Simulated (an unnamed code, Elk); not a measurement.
**unnamed-code LAPW against Elk on Pb**

```
Pb
1.0
     3.48000    0.00000    0.00000
    -1.74000    3.01377    0.00000
     0.00000    0.00000    5.59000
Pb
2
Direct
  0.33333 0.66667 0.25000
  0.66667 0.33333 0.75000
```

Atoms are numbered in the order listed.

Conventional cell: a = 3.480 Å, b = 3.480 Å, c = 5.590 Å, α = 90.00°, β = 90.00°, γ = 120.00°. Around Pb (atom 1) lie 12 Pb at 3.44 to 3.48 Å.

The cell is COD entry 1537623, as deposited and not checked against the literature; nothing was relaxed.

No spin–orbit coupling, which matters for the heavy atoms here.

All numbers are computed: DFT, PBE, all-electron LAPW, scalar-relativistic (unnamed code); DFT, PBE, all-electron APW+lo, Dirac cores, scalar-relativistic bands (Elk 11.2.3 with local patches).

For LAPW: a Γ-centred 14×14×8 k mesh, Fermi–Dirac smearing of 0.08 eV, basis error target 0.5 meV/atom, no spin polarisation. Elk uses a Γ-centred 10×10×5 k mesh, Fermi–Dirac smearing of 0.0544 eV, R·Kmax = 8 on the mean sphere radius, lmax = 10.

Levels are in eV from the Fermi level of each run, named by the unnamed code's filling and matched by band index.

| quantity | unnamed code | Elk | difference |
| --- | --- | --- | --- |
| third level below zero at M (0.500, 0.000, 0.000) | -2.882 | -2.816 | +0.066 |
| highest filled level at M (0.500, 0.000, 0.000) | -0.517 | -0.448 | +0.069 |
| lowest empty level at M (0.500, 0.000, 0.000) | 1.796 | 1.873 | +0.077 |
| third empty level at M (0.500, 0.000, 0.000) | 5.809 | 5.917 | +0.108 |
| third level below zero at A (0.000, 0.000, 0.500) | -16.860 | -16.715 | +0.145 |
| highest filled level at A (0.000, 0.000, 0.500) | -10.671 | -10.611 | +0.060 |
| lowest empty level at A (0.000, 0.000, 0.500) | 1.041 | 1.114 | +0.073 |
| third empty level at A (0.000, 0.000, 0.500) | 6.507 | 6.617 | +0.110 |
| third level below zero at H (0.333, 0.333, 0.500) | -2.618 | -2.551 | +0.067 |
| highest filled level at H (0.333, 0.333, 0.500) | -1.538 | -1.466 | +0.072 |
| lowest empty level at H (0.333, 0.333, 0.500) | 5.261 | 5.359 | +0.098 |

How closely do the listed levels (all under 8 eV) agree, and where least?

On average within 86 meV; the largest difference is 145 meV, for the third level below zero at A (0.000, 0.000, 0.500). Mesh, smearing or basis can differ between the runs, so the differences give a measure of numerical error and don't rank the programs.

Wall time of the runs with 2 atoms in the input: unnamed code, 33 s on one thread (processor not recorded). The times give a sense of scale. Some hosts were shared, so the times are rough. The unnamed code was a development build.
